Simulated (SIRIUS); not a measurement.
**SnPt: equation of state with PBE**

The system is SnPt.

```
Pt Sn
1.0
     4.10140    0.00000    0.00000
    -2.05070    3.55192    0.00000
     0.00000    0.00000    5.44050
Pt Sn
2 2
Direct
  0.00000 0.00000 0.50000
  0.00000 0.00000 0.00000
  0.66667 0.33333 0.75000
  0.33333 0.66667 0.25000
```

```
Program                                     : SIRIUS 7.12.0
Task                                        : equation of state
Functional                                  : PBE
Potentials or basis                         : all-electron FP-LAPW
Cutoff                                      : 187 eV
Basis                                       : apw+lo standard
k mesh                                      : 8 × 8 × 5
Occupations                                 : fermi-dirac, width 0.05 eV
Spin                                        : no spin polarisation
Muffin tin radii                            : Pt 2.48, Sn 2.38 bohr
Basis cutoff (gk_cutoff)                    : 3.71 1/bohr
Cutoff of density and potential (pw_cutoff) : 20 1/bohr
lmax of the basis                           : 11
lmax of density and potential               : 8
Valence relativity                          : iora
Core states                                 : Pt 1s2s2p3s3p3d4s4p4d, Sn 1s2s2p3s3p3d
Local orbitals (radial functions)           : Pt 17, Sn 14
Smallest sphere radius times basis cutoff   : 8.83
```

```yaml
Equilibrium_volume: 20.86 Å³/atom
Bulk_modulus_at_fixed_shape_and_positions: 128 GPa
Pressure_derivative_of_the_bulk_modulus: "5.5 (rough: it moves with the points fitted)"
```

Energy against volume, from the lowest point:
```tsv
volume (Å³/atom)	energy (meV/atom)
18.625	122.03
19.022	78.87
19.418	46.22
19.814	23.08
20.210	8.35
20.607	0.95
21.003	0.00
```

All runs of the series together: 37 min on 1 thread of Arm Neoverse V1 (shared host).

Caveat: the cell was scaled at fixed shape and fractional positions, which overstates the stiffness of a crystal with free parameters, most of all of layers and chains. The run has no spin-orbit coupling, so splittings on Pt are missing.
